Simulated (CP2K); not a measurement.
The system is ScS.

```
CELL_PARAMETERS angstrom
3.65291 0.00000 0.00000
1.82646 3.16352 0.00000
1.82646 1.05451 2.98259
ATOMIC_POSITIONS crystal
Sc 0.50000 0.50000 0.50000
S 0.00000 0.00000 0.00000
```

Program: CP2K 2026.2. Alike in all runs: potentials or basis POTENTIAL_UZH Sc GTH-PBE-q11, S GTH-PBE-q6; TZVP-MOLOPT-PBE-GTH basis; no spin polarisation; cell as given; k mesh 9 × 9 × 9; smearing fermi-dirac 0.05 eV.

Task: Order these runs on this cell by their pressure, lowest first.
A. level HLE16
B. level SCAN; points a segment of the path (NPOINTS) 6; bands added on the path 6
C. level PBEsol; points a segment of the path (NPOINTS) 6; bands added on the path 6
D. level LDA; points a segment of the path (NPOINTS) 6; bands added on the path 6
E. level BEEF-vdW; cutoff of the non-local correlation (Ry) 300

Result: A (-13.2 GPa), D (-3.5 GPa), C (-1.0 GPa), B (2.0 GPa), E (3.6 GPa).

Caveats: the potentials were made for another functional, which shifts forces and pressure; the basis of atomic orbitals isn't converged, which shifts pressures, moduli and gaps; the potentials were made for a functional far from this one (some runs).

Runs at the PBE level aren't shown here.

Wall times with 2 atoms in the input: PBEsol band structure, 47 s; LDA band structure, 47 s; HLE16 single point, 61 s; BEEF-vdW single point, 62 s; SCAN band structure, 2 min. They ran on one thread of Arm Neoverse V2. Launch command of the longest: `OMP_NUM_THREADS=1 cp2k.psmp -i scs_bands.inp -o scs_bands.out`. Each time covers all that its run computed. The hosts were shared with other jobs.
